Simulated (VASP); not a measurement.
Input of a VASP 6.6.1 run:

INCAR

```
PREC = Accurate
ENCUT = 520
EDIFF = 1E-6
ISMEAR = 0
SIGMA = 0.02
LREAL = False
LASPH = True
NELM = 60
ALGO = Normal
ISIF = 2
LWAVE = False
LCHARG = False
GGA = PE
NBANDS = 46
```

Contents of KPOINTS:

```
Automatic mesh
0
Gamma
  7 7 7
```

The input POSCAR:

```
GaAgS2
6.5613
   -0.438480179233      0.438480179233      0.784524408273
    0.438480179233     -0.438480179233      0.784524408273
    0.438480179233      0.438480179233     -0.784524408273
Ag Ga S
2 2 4
Direct
    0.7500000000      0.2500000000      0.5000000000
    0.0000000000      0.0000000000      0.0000000000
    0.2500000000      0.7500000000      0.5000000000
    0.5000000000      0.5000000000      0.0000000000
    0.1790000000      0.6250000000      0.0540000000
    0.8750000000      0.8210000000      0.4460000000
    0.5710000000      0.1250000000      0.9460000000
    0.3750000000      0.4290000000      0.5540000000
```

Potentials or basis: VASP PAW PBE potentials, release 54 (Ag, Ga_d, S).

Run with:

```sh
$ cat potpaw_PBE.54/Ag/POTCAR potpaw_PBE.54/Ga_d/POTCAR potpaw_PBE.54/S/POTCAR > POTCAR
$ mpirun -np 1 vasp_std > vasp.out
```

(1) Estimate the pressure.

(2) Predict the largest force.

(3) Estimate the band gap on the k mesh.

## Answers

(1) 3.9 GPa.

(2) 1.064 eV/Å.

(3) 1.40 eV, direct.

Caveat: forces of over 1 eV/Å show positions far from the minimum, so gaps and moduli don't describe the material at rest.

Cost: the PBE single point behind this (8 atoms in its input) needed 4 min (wall time) on one MPI rank of Intel Xeon Platinum 8488C (Sapphire Rapids). The host was shared with other jobs, which can slow a run.
